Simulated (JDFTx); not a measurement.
TaSeS under changes of volume

One of the cells (21.778 Å³/atom); the others are scaled copies at fixed shape and fractional positions:

```
Ta Se S
1.0
     3.43333    0.00000    0.00000
    -1.71666    2.97335    0.00000
     0.00000    0.00000    6.39995
Ta Se S
1 1 1
Direct
  0.00000 0.00000 0.01060
  0.66667 0.33333 0.74391
  0.33333 0.66667 0.24549
```

The cell comes from a database or a generator and needn't be the stable form of this composition.

- Program: JDFTx 1.7.0 (patched build)
- Functional: PBEsol
- Potentials or basis: PseudoDojo-SR-PBEsol-0.4.1-standard with smoothed tails
- Cutoff: 1170 eV
- Density cutoff: 9361 eV
- k mesh: 9 × 9 × 4
- Occupations: fermi-dirac, width 0.05 eV
- Spin: no spin polarisation

```csv
volume (Å³/atom),energy over the lowest point (meV/atom),pressure (GPa),largest force (eV/Å)
20.471,4.09,2.9,0.520
20.907,0.00,0.2,0.183
21.342,2.80,-2.2,0.133
21.778,11.80,-4.4,0.421
22.213,26.37,-6.3,0.687
22.649,45.92,-8.0,0.934
23.085,?,?,?
```

Problem. What does the run at 23.085 Å³/atom give?

Solution. Energy over the lowest point 69.95 meV/atom; pressure -9.6 GPa; largest force 1.166 eV/Å.

Worked out: A Birch-Murnaghan fit of order 3 (a polynomial in V^(-2/3)) to the other rows has its minimum at 20.94 Å³/atom with B0 = V·E''(V) = 121 GPa and B' = 4.2 at fixed shape and positions, which overstates the stiffness. It gives 69.98 meV/atom at 23.085 Å³/atom, against the run's 69.95, and -dE/dV = -9.6 GPa, against -9.6.

Energies are extrapolated to zero smearing.

Caveats: this functional lacks dispersion, which binds the layers, so the pressure and a relaxed spacing across them are unreliable; forces of over 1 eV/Å show positions far from the minimum, so gaps and moduli don't describe the material at rest (some runs).

Cost: 7 timed runs behind this (PBEsol equation of state; inputs of 3 atoms) took 4.9 to 5.6 min of wall time each (median 5 min), on one thread of Intel Xeon Platinum 8488C (Sapphire Rapids). Launch command: `jdftx -c 1 -i TaSeS.in -o TaSeS.out`. The hosts were shared with other jobs, which can slow a run.
